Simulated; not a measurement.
# CsCl-type TlBr

**What was measured.** A cell as deposited of cubic TlBr (space group Pm-3m), temperature not stated, from the Crystallography Open Database (1963), has a = 3.980 Å and 31.52 Å³/atom.

The computed numbers are results of r²SCAN, scalar-relativistic (no spin polarisation) in a plane-wave PAW code at 500 eV, 6×6×6 k-mesh, Gaussian smearing of 0.05 eV; PAW files: the program's generated set soft_2.

```xyz
2
Lattice="3.9963 0.0000 0.0000 0.0000 3.9963 0.0000 0.0000 0.0000 3.9963" Properties=species:S:1:pos:R:3 pbc="T T T"
Tl    0.0000    0.0000    0.0000
Br    1.9982    1.9982    1.9982
```

The start was a prototype's sites filled with these elements; the Crystallography Open Database holds the compound in this structure.

The cell above was scaled in volume, its shape and atoms being fixed by the lattice's symmetry. Energies are counted from the cell above.

The cell is relaxed to zero pressure at this level.

| V (Å³/atom) | ΔE (meV/atom) | P (GPa) | gap on the mesh (eV) |
| --- | --- | --- | --- |
| 30.64 | 4.4 | 1.13 | 2.22 |
| 31.27 | ? | ? | ? |
| 31.91 | 0.0 | 0.01 | 2.33 |
| 32.55 | 0.9 | -0.45 | 2.38 |
| 33.19 | 3.5 | -0.86 | 2.42 |
| 34.15 | 10.3 | -1.39 | 2.49 |

Question: Fill in the withheld row.

Answer: ΔE (meV/atom): 1.1, P (GPa): 0.53, gap on the mesh (eV): 2.28.

Question: What do the points give for the equilibrium volume, the bulk modulus and its pressure derivative (third-order Birch–Murnaghan)?

Answer: V0 = 31.93 Å³/atom, B0 = 25 GPa, B0′ = 5.1.

B0·V0 = 24.6 GPa × 31.93 Å³ = 4.90 eV/atom sets the scale: near the minimum ΔE ≈ ½ B0 V0 x², with x = V/V0 − 1, and a pressure of 0.25 GPa squeezes the volume by about 1 %. At the ends of the curve: x = −4.0 % predicts 4.0 meV/atom and the run gives 4.4; x = +7.0 % predicts 11.9 meV/atom and the run gives 10.3. Compression costs more and expansion less than the parabola says, since the crystal stiffens as it shrinks; B0′ measures that.

**Comparison.** The computed cell (3.996 Å, 31.91 Å³/atom) differs from the database's by +1.2 % in volume, about +0.4 % in length. The static lattice lacks zero-point motion and thermal expansion, roughly 1.6 to 4.0 % in volume at 300 K (room temperature assumed) by Grüneisen's rule, γ·3k_BT/(B0·V0) with γ of 1 to 2.5, so this level's own overestimate is larger than the figure, nearer 3 to 5 %.

Semilocal functionals underestimate band gaps, commonly by a third or more. Scalar-relativistic only: spin–orbit splittings of the heavy atoms' levels are missing.

Cost: 6 of the runs behind this (r2SCAN single point; inputs of 2 atoms) took 0.83 to 4.6 s of wall time each (median 0.86 s), on 4 threads of Intel Xeon Platinum 8488C (Sapphire Rapids). Launch command: `dft run input.yaml --threads 4 --pin off --max-ram 7168MiB --backend cpu --events-out ev --progress --plain --runs-dir out`. The hosts were shared with other jobs. The program was a development build.
